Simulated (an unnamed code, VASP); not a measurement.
## CuO (Tenorite) in VASP and in the unnamed code

```
Cu O
1.0
     2.37550   -1.73595    0.00000
     2.37550    1.73595    0.00000
    -0.87188    0.00000    5.12602
Cu O
2 2
Cartesian
  0.7518 -0.8569 2.5630
  1.1878 0.8569 0.0000
  1.6637 0.2878 3.8635
  2.0997 -0.2878 1.3005
```

Change from the starting cell: volume scaled by 1.04.

Alike in both runs: task single point; functional LDA; k mesh 10 × 10 × 5; occupations fermi-dirac, width 0.05 eV; no spin polarisation.

|  | VASP | unnamed code |
| --- | --- | --- |
| version | VASP 6.6.1 | unnamed code |
| potentials or method | VASP PAW LDA potentials, release 64 (Cu, O), cutoff 520 eV | all-electron LAPW, scalar-relativistic |

VASP gave:

- gap on the k mesh at the Fermi level (eV): none
- pressure (GPa): -14.6
- largest component of the traceless stress (GPa): 4.62
- rms of the force components (eV/Å): 0.399

Task: What did the unnamed code give for the same quantities?

Result: gap on the k mesh at the Fermi level (eV): none; pressure (GPa): -15.2; largest component of the traceless stress (GPa): 4.91; rms of the force components (eV/Å): 0.400.

Atom by atom the forces differ by 0.018 eV/Å (rms over components). A gap of «none» marks a metal or a gap that the smearing closes. The unnamed code ran all-electron here, so the differences hold the error of VASP's frozen core and of both bases.

Caveats: the run has no spin polarisation; semilocal functionals often make such compounds metallic where correlation or magnetic order opens a gap, which also shifts bond lengths.

Run times:

|  | VASP | unnamed code |
| --- | --- | --- |
| wall time | not given | 110 s |
| run on | 1 core | 2 threads |
| processor | AMD EPYC 9R45 (Zen 5) | AMD EPYC 7R43 (Zen 3) |
| launch command | `mpirun -np 1 vasp_std > vasp.out` | `dft run input.yaml --threads 2 --pin off --max-ram 6144MiB --backend cpu --events-out ev --progress --plain --runs-dir out` |

Each run was timed once on a shared host, so it is rough. A run may also have computed things that aren't shown. The unnamed code was a development build.
